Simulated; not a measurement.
**NbPd2: one contact scaled**

One table from this session's results is given with a row withheld; the runs are named, their logs left out.

Program: an electronic-structure code. Level of theory: DFT r²SCAN, with the methods named in each step. These are calculated values, not measurements.

6 further runs of the same task are left out: 6 that didn't finish.

## The structure to begin with

Symmetry: Immm, No. 71, orthorhombic system. Conventional cell: a = 2.835 Å, b = 3.945 Å, c = 8.441 Å, α = 90.00°, β = 90.00°, γ = 90.00°. Nb (site symmetry mmm) is surrounded by 10 Pd at 2.81 Å and 2 Nb at 2.84 Å. Around Pd (site symmetry mm2) lie 5 Nb at 2.81 Å and 7 Pd at 2.81 to 2.84 Å.

Coordinates:

```cif
data_structure
_symmetry_space_group_name_H-M 'Immm'
_symmetry_Int_Tables_number 71
_cell_length_a 2.8352
_cell_length_b 3.9446
_cell_length_c 8.4409
_cell_angle_alpha 90.000
_cell_angle_beta 90.000
_cell_angle_gamma 90.000
_cell_volume 94.40
loop_
_atom_site_label
_atom_site_type_symbol
_atom_site_symmetry_multiplicity
_atom_site_Wyckoff_symbol
_atom_site_fract_x
_atom_site_fract_y
_atom_site_fract_z
_atom_site_occupancy
Nb1 Nb 2 a 0.00000 0.00000 0.00000 1
Pd1 Pd 4 i 0.00000 0.00000 0.66658 1
```

The file gives the conventional cell by its symmetry; the runs use the cell typed in the input.

Atoms are numbered in the order of the input: Nb1, Pd2, Pd3.

Set-up of the first run:

Input file input.yaml:

```yaml
crystal:
  lattice:
    - [-1.417614195, 1.972290155, 4.22046575]
    - [1.417614195, -1.972290155, 4.22046575]
    - [1.417614195, 1.972290155, -4.22046575]
  atoms:
    - { symbol: Nb, position: [0.0, 0.0, 0.0] }
    - { symbol: Pd, position: [0.66657627, 0.66657627, 0.0] }
    - { symbol: Pd, position: [0.33342373, 0.33342373, 0.0] }
kpoints:
  mp_grid: { grid: [13, 13, 13] }
scf:
  occupations: { method: fermi_dirac, width: 0.05 }
hamiltonian:
  xc: r2scan
  pseudopotentials: { kind: all_electron, lapw: { basis_error: 0.001 } }
output:
  forces: true
  stress: true
  eigenvalues: true
  populations: true
```

On the command line:

```console
$ dft run input.yaml --threads 1 --pin off --max-ram 3072MiB --backend cpu --events-out ev --progress --plain --runs-dir out
```

Steps of the session up to this table: The bond as given, LAPW; Shortest bond scaled by 1, PAW; Shortest bond scaled by 1, crystal datasets; Shortest bond scaled by 1.1, PAW; Shortest bond scaled by 0.82, PAW; Shortest bond scaled by 0.7, PAW; Shortest bond scaled by 0.64, PAW; Shortest bond scaled by 0.64, PAW (source dft).

One table of the session follows, with a row left open; its other results are not shown here.

| method | length (Å) | force along the bond (eV/Å) | pressure (GPa) | largest force (eV/Å) |
| --- | --- | --- | --- | --- |
| LAPW | 2.807 | -0.009 | -2.08 | 0.037 |
| PAW | 1.796 | 27.275 | 71.16 | 27.406 |
| PAW | 1.965 | 14.661 | 41.28 | 14.792 |
| PAW | 2.301 | 4.479 | 10.69 | 4.593 |
| PAW | 2.807 | -0.009 | -2.10 | 0.037 |
| PAW | 3.087 | -1.482 | 0.62 | 1.595 |
| PAW (source dft) | 1.796 | ? | ? | ? |
| crystal datasets | 2.807 | -0.009 | -2.11 | 0.037 |

Q: Estimate the row for PAW (source dft), 1.796 from the others.

The run gave: force along the bond (eV/Å): 27.403; pressure (GPa): 71.52; largest force (eV/Å): 27.535. In the column «force along the bond (eV/Å)» it is the highest.

To keep in mind: Warnings in the runs' records: gradients without spin orbit, crystal datasets made.

Run times: 8 timed runs behind this (inputs of 3 atoms) took 16 s to 2.4 min of wall time each (median 89 s), on one thread of AMD EPYC 9R45 (Zen 5). The hosts were shared, and the program was a development build.
